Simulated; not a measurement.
input.yaml

```yaml
crystal:
  lattice:
    - [-2.0111492264, 2.0152371224, 1.632294395]
    - [2.0152371224, -2.0111492264, 1.632294395]
    - [2.0091767246, 2.0091767246, -1.6273391782]
  atoms:
    - { symbol: Pa, position: [0.0, 0.0, 0.0] }
hamiltonian:
  xc: pbe
  pseudopotentials:
    kind: paw
    paw:
      Pa: "pseudopotentials/Pa.paw"
basis:
  ecutwfc: 420
  fft_grid_basis: typed
kpoints:
  mp_grid: { grid: [20, 20, 18], shift: [0, 0, 0] }
magnetization:
  spin_polarized: false
scf:
  occupations: { method: fermi_dirac, width: 0.1 }
```

Terminal output

```
band count auto-derived: 16 (N_el = 13.0; filled up to band 7; 11 by the electrons, moments and atoms)
Engine: dft, x86_64-unknown-linux-gnu
Pseudopotentials: kind: paw
Pseudopotential: Pa, paw, valence charge 13, recommended cutoff 420 eV (normal) 
Functional definition: PBE
  parameter kappa = 0.804
  parameter beta = 0.06672455060314922
  exchange = pbe_x(kappa = kappa, mu = beta*pi^2/3)
  correlation = pbe_c(beta = beta)
Crystal: 1 atoms, lattice volume = 26.436 Å³
Basis set: ecut = 420 eV, 529 PW (Γ)
Bands: 16, of which v1, the nominal top of the filled ones, is band 7 counted from 1 (6 counted from 0)
Symmetry: 4 space group operations
Space group: C2/m (ITA 12), of the structure as read, at distance tolerance 3.0e-5 Å
k-points: 1902 of 7200
Non-local potential: Pa, projectors of the file, l = 0: 3, l = 1: 2, l = 2: 2, l = 3: 3
PAW form: soft (Blöchl's): semilocal exchange-correlation on the pseudo side does not see the compensation charge
PAW one-centre angular grid: Pa, 590 points (default); XC on 64 Gauss nodes
Initial density: superposition of atomic densities (neutral atoms: chi_scale 0, normalization atom), corrected by the library's trained network
Initial wavefunctions: pseudopotential atomic-orbital guess
Functional: x = pbe(κ = 0.804, μ = 0.2195149727645171), c = pbe(β = 0.06672455060314922)
SCF iter   1: F=—  HF=-13647.814620 eV  |F-HF|=—  |Δ(HF+E_count)|=         —  Δρ=1.03e-2  dr2=6.98e-3  ethr=1.77e-3  ⟨swp⟩=5.8  Hψ=171565  notcnv=0
SCF iter   2: F=—  HF=-13647.819306 eV  |F-HF|=—  |Δ(HF+E_count)|=   4.69e-3  Δρ=5.98e-3  dr2=2.38e-3  ethr=5.37e-5  ⟨swp⟩=1.1  Hψ=45990  notcnv=0
SCF iter   3: F=—  HF=-13647.821672 eV  |F-HF|=—  |Δ(HF+E_count)|=   2.37e-3  Δρ=4.84e-4  dr2=4.12e-5  ethr=1.83e-5  ⟨swp⟩=2.0  Hψ=40419  notcnv=0
SCF iter   4: F=—  HF=-13647.821674 eV  |F-HF|=—  |Δ(HF+E_count)|=   1.83e-6  Δρ=1.54e-4  dr2=4.22e-6  ethr=3.17e-7  ⟨swp⟩=2.4  Hψ=42624  notcnv=0
SCF iter   5: F=—  HF=-13647.821674 eV  |F-HF|=—  |Δ(HF+E_count)|=   9.31e-8  Δρ=2.53e-5  dr2=1.04e-7  ethr=3.25e-8  ⟨swp⟩=2.2  Hψ=40599  notcnv=0
SCF iter   6: F=-13647.821674 eV  HF=-13647.821674 eV  |F-HF|=2.41e-9  |Δ(HF+E_count)|=   5.74e-8  Δρ=4.99e-6  dr2=3.03e-9  ethr=7.69e-10  ⟨swp⟩=2.0  Hψ=50361  notcnv=0
SCF 1 converged in 6 iterations: F = -13647.821674 eV  dr2 = 3.03e-9
SCF converged after 6 iterations
Free energy (F): -13647.821674 eV
Harris-Foulkes:  -13647.821674 eV  (|F-HF|=2.41e-9)
Internal energy: -13647.737240 eV  (E = F + TS)
E sigma→0 (E₀):  -13647.779457 eV
Entropy (-TS):   -0.084434 eV (-84.434 meV/atom)
Fermi energy:    18.850164 eV
--- Per-component energies (eV) ---
  E_band       = 46.501747
  E_kinetic    = 249.511679
  E_local      = -314.304014  (includes V_loc(G=0)·N_el)
  E_nonlocal   = 189.865068
  E_hartree    = 100.538294
  E_xc         = -235.629047
  E_vxc        = -179.192996  (∫ρ·V_xc dr)
  E_paw        = -12460.137472  (= ΣΔE_a)
  E_vpaw       = -100.454203  (= ΣTr[D̂ρ^β])
  E_aug_tail   = 0.000004  (compensation charges beyond the density's cutoff)
  E_ewald      = -1177.581753
  E_smearing   = -0.084434  (= −TS)
  E_closure    = 0.000000  (closes the sum)
  Σ components = -13647.821674   (vs F -13647.821674, Δ=0.00e0)
```

Cost: the run behind this took 5.8 s of wall time on 4 threads (processor not recorded). The program was a development build.
